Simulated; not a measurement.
# AlGaN2: a one-atom displacement scan

Aim: for AlGaN2, measure how stiffly atom 1 (Al) is held.

Method: DFT LDA, scalar-relativistic, plane waves, PAW.

1 further run of the same task is left out (set aside as unsound or not needed).

## (1) The system as given

The structure is tetragonal, space group P-4m2 (No. 115). The conventional cell has a = 3.115 Å, b = 3.115 Å, c = 4.384 Å, α = 90.00°, β = 90.00°, γ = 90.00°. Al (site symmetry -4m2) is surrounded by 4 N at 1.88 Å. Around Ga (site symmetry -4m2) lie 4 N at 1.93 Å. Around N (site symmetry 2mm) lie 2 Al at 1.88 Å and 2 Ga at 1.93 Å.

As a file:

```
CELL_PARAMETERS angstrom
3.11529 0.00000 0.00000
0.00000 3.11529 0.00000
0.00000 0.00000 4.38433
ATOMIC_POSITIONS crystal
Al 0.50000 0.50000 0.50000
Ga 0.00000 0.00000 0.00000
N 0.50000 0.00000 0.74005
N 0.00000 0.50000 0.25995
```

It goes back to an entry of the Materials Project, which need not be the stable form.

This cell was relaxed beforehand with the same method: volume 10.64 Å³/atom, gap on the mesh 3.05 eV.

## (2) Zero of energy

The reference gives a free energy of -4971.8918 eV, pressure -0.01 GPa, largest force 0.001 eV/Å and gap on the mesh 3.05 eV. It was computed beforehand with the settings of the runs below.

## (3) Next: a one-atom displacement scan

Atom 1 (Al) is moved by x along the Cartesian unit vector (0.577, 0.577, 0.577); the cell and all other atoms stay fixed. Forces below are components along that vector, summed over the moved atoms. In a periodic cell its images move with it.

## (4) x = -0.600 Å

Input file input.yaml:

```yaml
crystal:
  lattice:
    - [3.1152864669, 0.0, 0.0]
    - [0.0, 3.1152864669, 0.0]
    - [0.0, 0.0, 4.3843302008]
  atoms:
    - { symbol: Al, position: [0.3888031116, 0.3888031116, 0.4209890347] }
    - { symbol: Ga, position: [0.0, 0.0, 0.0] }
    - { symbol: "N", position: [0.5, 0.0, 0.7400513254] }
    - { symbol: "N", position: [0.0, 0.5, 0.2599486746] }
basis:
  ecutwfc: 420
kpoints:
  mp_grid: { grid: [8, 8, 6] }
hamiltonian:
  xc: lda
scf:
  occupations: { method: gaussian, width: 0.05 }
output:
  forces: true
  stress: true
  eigenvalues: true
```

The run is started by

```sh
dft run input.yaml --threads 1 --pin off --max-ram 2560MiB --backend cpu --events-out ev --progress --plain --runs-dir out
```

The log of the run (excerpt; [...] marks lines left out):

```text
Warning: RAYON_NUM_THREADS=1 ignored (pool sized by the plan → 1); use --threads N
[...]
Pseudopotentials: kind: paw
Pseudopotential: Al, paw, valence charge 3, recommended cutoff 420 eV (normal), Al.paw
Pseudopotential: Ga, paw, valence charge 13, recommended cutoff 420 eV (normal), Ga.paw
Pseudopotential: N, paw, valence charge 5, recommended cutoff 420 eV (normal), N.paw
Functional definition: SPW92
[...]
Crystal: 4 atoms, lattice volume = 42.550 Å³
Basis set: ecut = 420 eV, 847 PW (Γ)
Bands: 17, of which v1, the nominal top of the filled ones, is band 13 counted from 1 (12 counted from 0)
Symmetry: 1 space group operations
Space group: P1 (ITA 1), of the structure as read, at distance tolerance 3.5e-5 Å
k-points: 196 of 384 (time reversal used)
[...]
SCF iter   1: F=—  HF=-4967.792010 eV  |F-HF|=—  |Δ(HF+E_count)|=         —  Δρ=1.14e-2  dr2=5.39e-2  ethr=1.77e-3  ⟨swp⟩=5.4  Hψ=17496  notcnv=0
[...]
SCF iter   6: F=-4967.775876 eV  HF=-4967.775876 eV  |F-HF|=8.53e-9  |Δ(HF+E_count)|=   7.13e-9  Δρ=6.73e-6  dr2=1.71e-8  ethr=3.85e-10  ⟨swp⟩=5.1  Hψ=15717  notcnv=0
[...]
SCF converged after 6 iterations
Free energy (F): -4967.775876 eV
[...]
E sigma→0 (E₀):  -4967.775876 eV
Fermi energy:    9.793718 eV
[...]
--- Forces (eV/Å), atoms counted from 1 ---
  atom   1  Al    16.91195543    -2.01490401    12.26660328
  atom   2  Ga    -0.66460995    -0.77614439    -3.29314798
  atom   3  N     -0.78378340    -0.51165994    -0.57254963
  atom   4  N    -15.46356798     3.30268956    -8.40089090
[...]
--- Stress (GPa, compression-positive) ---
       57.622075     -19.441941      37.942983
      -19.441947       7.640063      -6.532899
       37.942979      -6.532894      17.770068
  P = ⅓ Tr σ = 27.6774 GPa (276.774 kbar)
--- Band table (eV; the first three rows and the last of 196) ---
  k-point 0: bands = ["-7.6969", "-5.7826", "-5.0365", "-4.9831", "-4.9562", "-4.7586", "-3.1721", "2.6251", "5.2988", "5.6327", "7.7437", "8.6337", "9.2878", "10.2544", "12.5605", "15.1572", "19.6924"]
[...]
```

Wall time 11 s (1 thread of Intel Xeon Platinum 8488C (Sapphire Rapids), shared host); peak memory 0.46 GiB.

## (5) At x = 0.400 Å

input.yaml, as its differences from that of step 4:

```diff
@@ -6,3 +6,3 @@
   atoms:
-    - { symbol: Al, position: [0.3888031116, 0.3888031116, 0.4209890347] }
+    - { symbol: Al, position: [0.5741312589, 0.5741312589, 0.5526739769] }
     - { symbol: Ga, position: [0.0, 0.0, 0.0] }
```

The run is started by

```sh
dft run input.yaml --threads 1 --pin off --max-ram 2560MiB --backend cpu --events-out ev --progress --plain --runs-dir out
```

The log of the run (excerpt; [...] marks lines left out):

```text
[...]
SCF converged after 6 iterations
Free energy (F): -4970.218960 eV
[...]
E sigma→0 (E₀):  -4970.218960 eV
Fermi energy:    9.828180 eV
[...]
--- Forces (eV/Å), atoms counted from 1 ---
  atom   1  Al    -0.81502370    -8.12356789    -6.70205673
  atom   2  Ga     0.41632666     0.33907314     2.13419734
  atom   3  N     -0.53067032     7.19433156     3.95973788
  atom   4  N      0.92937887     0.59019040     0.60810298
[...]
--- Stress (GPa, compression-positive) ---
        1.020197      -6.415764      -3.423469
       -6.415760      25.417070      18.989112
       -3.423466      18.989111       8.387006
  P = ⅓ Tr σ = 11.6081 GPa (116.081 kbar)
--- Band table (eV; the first three rows and the last of 196) ---
  k-point 0: bands = ["-7.4285", "-5.7327", "-4.8610", "-4.8269", "-4.7956", "-4.6107", "-3.1807", "2.6889", "5.4665", "5.9674", "7.9056", "8.5431", "8.9570", "10.7603", "12.3517", "15.5643", "19.6921"]
[...]
```

Wall time 9.8 s (1 thread of Intel Xeon Platinum 8488C (Sapphire Rapids), shared host); peak memory 0.46 GiB.

## (6) At x = -0.200 Å

input.yaml, as its differences from that of step 5:

```diff
@@ -6,3 +6,3 @@
   atoms:
-    - { symbol: Al, position: [0.5741312589, 0.5741312589, 0.5526739769] }
+    - { symbol: Al, position: [0.4629343705, 0.4629343705, 0.4736630116] }
     - { symbol: Ga, position: [0.0, 0.0, 0.0] }
```

The run is started by

```sh
dft run input.yaml --threads 1 --pin off --max-ram 2560MiB --backend cpu --events-out ev --progress --plain --runs-dir out
```

The log of the run (excerpt; [...] marks lines left out):

```text
[...]
SCF converged after 6 iterations
Free energy (F): -4971.499314 eV
[...]
E sigma→0 (E₀):  -4971.499314 eV
Fermi energy:    9.901908 eV
[...]
--- Forces (eV/Å), atoms counted from 1 ---
  atom   1  Al     2.87082990     1.21627362     2.86351903
  atom   2  Ga    -0.15114115    -0.17503169    -1.05695000
  atom   3  N     -0.31499533    -0.90716632    -0.49881450
  atom   4  N     -2.40471190    -0.13408146    -1.30774846
[...]
--- Stress (GPa, compression-positive) ---
        7.428457      -1.269364       6.515250
       -1.269366      -1.257635      -2.404227
        6.515249      -2.404226       2.157154
  P = ⅓ Tr σ = 2.7760 GPa (27.760 kbar)
--- Band table (eV; the first three rows and the last of 196) ---
  k-point 0: bands = ["-7.2148", "-5.7237", "-4.7508", "-4.7342", "-4.6958", "-4.5178", "-3.1783", "2.7347", "5.7479", "6.1099", "8.0722", "8.4413", "8.6292", "11.2161", "12.1040", "15.8776", "19.7053"]
[...]
```

Wall time 9.2 s (1 thread of Intel Xeon Platinum 8488C (Sapphire Rapids), shared host); peak memory 0.46 GiB.

## (7) Point x = 0.500 Å

input.yaml, as its differences from that of step 6:

```diff
@@ -6,3 +6,3 @@
   atoms:
-    - { symbol: Al, position: [0.4629343705, 0.4629343705, 0.4736630116] }
+    - { symbol: Al, position: [0.5926640736, 0.5926640736, 0.5658424711] }
     - { symbol: Ga, position: [0.0, 0.0, 0.0] }
```

The run is started by

```sh
dft run input.yaml --threads 1 --pin off --max-ram 2560MiB --backend cpu --events-out ev --progress --plain --runs-dir out
```

The log of the run (excerpt; [...] marks lines left out):

```text
Warning: RAYON_NUM_THREADS=1 ignored (pool sized by the plan → 1); use --threads N
[...]
[... 5 set-up lines as earlier in the session ...]
[...]
Crystal: 4 atoms, lattice volume = 42.550 Å³
Basis set: ecut = 420 eV, 847 PW (Γ)
Bands: 17, of which v1, the nominal top of the filled ones, is band 13 counted from 1 (12 counted from 0)
[... 2 set-up lines as earlier in the session ...]
k-points: 196 of 384 (time reversal used)
[...]
SCF iter   1: F=—  HF=-4969.179767 eV  |F-HF|=—  |Δ(HF+E_count)|=         —  Δρ=1.12e-2  dr2=5.26e-2  ethr=1.77e-3  ⟨swp⟩=5.4  Hψ=17416  notcnv=0
[...]
SCF iter   6: F=-4969.163923 eV  HF=-4969.163923 eV  |F-HF|=2.05e-9  |Δ(HF+E_count)|=   1.28e-8  Δρ=4.67e-6  dr2=6.52e-9  ethr=3.85e-10  ⟨swp⟩=5.0  Hψ=15528  notcnv=0
[...]
SCF converged after 6 iterations
Free energy (F): -4969.163923 eV
[...]
E sigma→0 (E₀):  -4969.163923 eV
Fermi energy:    9.811694 eV
[...]
--- Forces (eV/Å), atoms counted from 1 ---
  atom   1  Al     0.20804709   -12.00200637    -9.24016917
  atom   2  Ga     0.57674322     0.47619252     2.69653625
  atom   3  N     -1.53661142    10.82881230     5.94302050
  atom   4  N      0.75183057     0.69702404     0.60059253
[...]
--- Stress (GPa, compression-positive) ---
        3.559119     -11.600911      -4.488923
      -11.600908      39.631233      27.707484
       -4.488920      27.707483      12.772913
  P = ⅓ Tr σ = 18.6544 GPa (186.544 kbar)
--- Band table (eV; the first three rows and the last of 196) ---
  k-point 0: bands = ["-7.5613", "-5.7510", "-4.9406", "-4.8971", "-4.8686", "-4.6782", "-3.1783", "2.6588", "5.3628", "5.8187", "7.8242", "8.5934", "9.1275", "10.5092", "12.4618", "15.3673", "19.6899"]
[...]
```

It took 13 s on 1 thread of Intel Xeon Platinum 8488C (Sapphire Rapids), shared host; peak memory 0.46 GiB.

## (8) At x = 0.300 Å

input.yaml, as its differences from that of step 7:

```diff
@@ -6,3 +6,3 @@
   atoms:
-    - { symbol: Al, position: [0.5926640736, 0.5926640736, 0.5658424711] }
+    - { symbol: Al, position: [0.5555984442, 0.5555984442, 0.5395054827] }
     - { symbol: Ga, position: [0.0, 0.0, 0.0] }
```

The run is started by

```sh
dft run input.yaml --threads 1 --pin off --max-ram 2560MiB --backend cpu --events-out ev --progress --plain --runs-dir out
```

The log of the run (excerpt; [...] marks lines left out):

```text
Warning: RAYON_NUM_THREADS=1 ignored (pool sized by the plan → 1); use --threads N
[...]
[... 5 set-up lines as earlier in the session ...]
[...]
Crystal: 4 atoms, lattice volume = 42.550 Å³
Basis set: ecut = 420 eV, 847 PW (Γ)
Bands: 17, of which v1, the nominal top of the filled ones, is band 13 counted from 1 (12 counted from 0)
[... 2 set-up lines as earlier in the session ...]
k-points: 196 of 384 (time reversal used)
[...]
SCF iter   1: F=—  HF=-4971.000101 eV  |F-HF|=—  |Δ(HF+E_count)|=         —  Δρ=1.12e-2  dr2=5.24e-2  ethr=1.77e-3  ⟨swp⟩=5.4  Hψ=17156  notcnv=0
[...]
SCF iter   6: F=-4970.984196 eV  HF=-4970.984196 eV  |F-HF|=6.78e-9  |Δ(HF+E_count)|=   2.70e-8  Δρ=4.45e-6  dr2=9.70e-9  ethr=3.85e-10  ⟨swp⟩=5.0  Hψ=15671  notcnv=0
[...]
SCF converged after 6 iterations
Free energy (F): -4970.984196 eV
[...]
E sigma→0 (E₀):  -4970.984196 eV
Fermi energy:    9.858789 eV
[...]
--- Forces (eV/Å), atoms counted from 1 ---
  atom   1  Al    -1.24664979    -5.13219974    -4.60513198
  atom   2  Ga     0.28475812     0.23538048     1.59073647
  atom   3  N     -0.03650761     4.43441105     2.43202259
  atom   4  N      0.99839936     0.46241811     0.58237812
[...]
--- Stress (GPa, compression-positive) ---
       -0.511663      -3.168297      -2.882701
       -3.168293      14.822482      11.932230
       -2.882699      11.932229       4.803471
  P = ⅓ Tr σ = 6.3714 GPa (63.714 kbar)
--- Band table (eV; the first three rows and the last of 196) ---
  k-point 0: bands = ["-7.3094", "-5.7249", "-4.7976", "-4.7724", "-4.7378", "-4.5570", "-3.1802", "2.7147", "5.5997", "6.0675", "7.9882", "8.4896", "8.7870", "10.9991", "12.2314", "15.7386", "19.6980"]
[...]
```

Wall time 12 s (1 thread of Intel Xeon Platinum 8488C (Sapphire Rapids), shared host); peak memory 0.46 GiB.

## (9) At x = 0.100 Å

input.yaml, as its differences from that of step 8:

```diff
@@ -6,3 +6,3 @@
   atoms:
-    - { symbol: Al, position: [0.5555984442, 0.5555984442, 0.5395054827] }
+    - { symbol: Al, position: [0.5185328147, 0.5185328147, 0.5131684942] }
     - { symbol: Ga, position: [0.0, 0.0, 0.0] }
```

The run is started by

```sh
dft run input.yaml --threads 1 --pin off --max-ram 2560MiB --backend cpu --events-out ev --progress --plain --runs-dir out
```

The log of the run (excerpt; [...] marks lines left out):

```text
[...]
SCF converged after 6 iterations
Free energy (F): -4971.795340 eV
[...]
E sigma→0 (E₀):  -4971.795340 eV
Fermi energy:    9.945058 eV
[...]
--- Forces (eV/Å), atoms counted from 1 ---
  atom   1  Al    -0.79468307    -1.19740564    -1.36869163
  atom   2  Ga     0.08174334     0.07547253     0.52764302
  atom   3  N      0.11578843     0.96694484     0.52011052
  atom   4  N      0.59715185     0.15499105     0.32094721
[...]
--- Stress (GPa, compression-positive) ---
       -1.175316      -0.296681      -1.565760
       -0.296680       2.681993       2.606420
       -1.565760       2.606420       0.536198
  P = ⅓ Tr σ = 0.6810 GPa (6.810 kbar)
--- Band table (eV; the first three rows and the last of 196) ---
  k-point 0: bands = ["-7.1539", "-5.7252", "-4.7208", "-4.7126", "-4.6704", "-4.4940", "-3.1766", "2.7475", "5.8927", "6.0904", "8.1520", "8.4096", "8.4975", "11.3926", "11.9834", "15.9683", "19.7117"]
[...]
```

It took 11 s on 1 thread of Intel Xeon Platinum 8488C (Sapphire Rapids), shared host; peak memory 0.47 GiB.

## (10) The scan collected

The scan, with free energies counted from the undisturbed cell:

```csv
x (Å),ΔE (meV/cell),force on the moved atoms (eV/Å),pressure (GPa),gap on the mesh (eV)
-0.600,4115.9,15.683,27.7,0.92
-0.200,392.5,4.013,2.8,2.55
0.000,0.0,0.000,0.0,3.05
0.100,96.5,-1.940,0.7,2.90
0.300,907.6,-6.342,6.4,2.14
0.400,1672.8,-9.030,11.6,1.74
0.500,2727.9,-12.144,18.7,1.35
```

Not run, since symmetry makes them alike: 0.600 repeats -0.600, -0.400 repeats 0.400, 0.200 repeats -0.200. Energy, pressure and gap are the same there.

## (11) Results

| quantity | value |
| --- | --- |
| force constant along x, from the points at -0.200, 0 and 0.100 Å | 19.62 eV/Å² |

Near the site the force constant is 19.62 eV/Å²; for the mass of Al against a rigid frame that is a vibration of about 445 cm⁻¹. The step of 0.20 Å is wide, so anharmonic terms mix in. The undisturbed cell stays the lowest of the sampled points. The gap on the mesh stays between 0.92 and 3.05 eV. Where forces pass 15 eV/Å atoms stand far too close, the PAW spheres overlap strongly and those numbers are rough.
